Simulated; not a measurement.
AlGaN2 (P-4m2), frozen normal mode

Theory: DFT LDA, scalar-relativistic, plane waves, PAW. Cutoff 420 eV, Γ-centred 8×8×6 k-points, Gaussian smearing of 0.05 eV. No spin polarisation. Energies are free energies at this smearing, counted from the undisturbed cell; pressure is positive in compression.

The starting cell (relaxed at this level; it needn't be the usual structure):

```
Al Ga N
1.0
     3.11529    0.00000    0.00000
     0.00000    3.11529    0.00000
     0.00000    0.00000    4.38433
Al Ga N
1 1 2
Direct
  0.50000 0.50000 0.50000
  0.00000 0.00000 0.00000
  0.50000 0.00000 0.74005
  0.00000 0.50000 0.25995
```

A zone-centre mode of this cell is frozen in: each atom moves by x times its row below, so x is the largest displacement.
```
atom ux uy uz
 Al1  -0.005  -0.161  0.000
 Ga2  -0.005  -0.145  0.000
  N3   0.033   0.033  0.000
  N4   0.001   1.000  0.000
```

```csv
x (Å),ΔE (meV/cell),force along the mode (eV/Å),pressure (GPa)
-0.3000,990.9,7.08,8.0
-0.1500,233.8,3.18,1.9
0.0000,0.0,0.00,0.0
0.0375,14.3,-0.77,0.1
0.0750,57.6,-1.54,0.5
0.1125,130.4,-2.34,1.1
0.1875,369.6,-4.07,3.0
0.2250,539.4,-5.00,4.4
0.2625,745.7,-6.01,6.1
```

By symmetry 0.3000 repeats -0.3000, -0.2250 repeats 0.2250, 0.1500 repeats -0.1500, -0.0750 repeats 0.0750 in energy, with the opposite slope along the path.

Cost: 9 of the runs behind this (LDA single point; inputs of 4 atoms) took 3.8 to 4.8 s of wall time each (median 3.9 s), on 1 to 2 threads of Intel Xeon Platinum 8375C (Ice Lake) or Intel Xeon Platinum 8488C (Sapphire Rapids). Launch command of the longest: `dft run input.yaml --threads 2 --pin off --max-ram 5120MiB --backend cpu --events-out ev --progress --plain --runs-dir out`. The hosts were shared, and the program was a development build.
